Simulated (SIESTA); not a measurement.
TePd:

```
CELL_PARAMETERS angstrom
4.15210 0.00000 0.00000
-2.07605 3.59582 0.00000
0.00000 0.00000 5.67190
ATOMIC_POSITIONS crystal
Te 0.66667 0.33333 0.75000
Te 0.33333 0.66667 0.25000
Pd 0.00000 0.00000 0.50000
Pd 0.00000 0.00000 0.00000
```

- Program: SIESTA 5.4.2
- Task: single point
- Functional: PBEsol
- Potentials or basis: PseudoDojo 0.4 standard (PBEsol files)
- Basis: DZP (energy shift 0.003 Ry; two zetas on semicore shells)
- Grid cutoff: 800 Ry
- Energy shift: 0.003 Ry
- k mesh: 7 × 7 × 5
- Occupations: fermi-dirac, width 0.05 eV
- Spin: no spin polarisation

On this cell: pressure 1.7 GPa; largest force under 0.003 eV/Å; band gap on the k mesh none (metal or under the smearing width).

The same run follows on a disturbed copy (atoms moved at random, drawn with an rms of 0.05 Å):

```
Te Pd
1.0
     4.15210    0.00000    0.00000
    -2.07605    3.59582    0.00000
     0.00000    0.00000    5.67190
Te Pd
2 2
Direct
  0.66944 0.33727 0.74893
  0.33547 0.66746 0.24351
  0.01528 0.01172 0.50876
  0.98641 0.00465 0.00052
```

Q: What does the disturbed cell give?

A: The energy (extrapolated to zero smearing) moves by +8.2 meV/atom; pressure 1.9 GPa; largest force 0.538 eV/Å; band gap on the k mesh none (metal or under the smearing width).

Forces in eV/Å, atoms in the order of the input:
```
Te  -0.054  0.101  0.055
Te  -0.176  0.111  0.296
Pd  -0.092 -0.152 -0.507
Pd   0.321 -0.060  0.156
```

Stress tensor (GPa, compression positive):
```
 2.29  0.25  0.04
 0.25  2.17 -0.04
 0.04 -0.04  1.28
```

Caveats: the basis of atomic orbitals isn't converged, which shifts pressures, moduli and gaps.

Cost: two timed runs behind this (PBEsol single point; inputs of 4 atoms) took 77 s of wall time each, on one thread of Arm Neoverse V2. Launch command: `siesta TePd.fdf > TePd.out 2>&1`. The hosts were shared, so the times are rough.
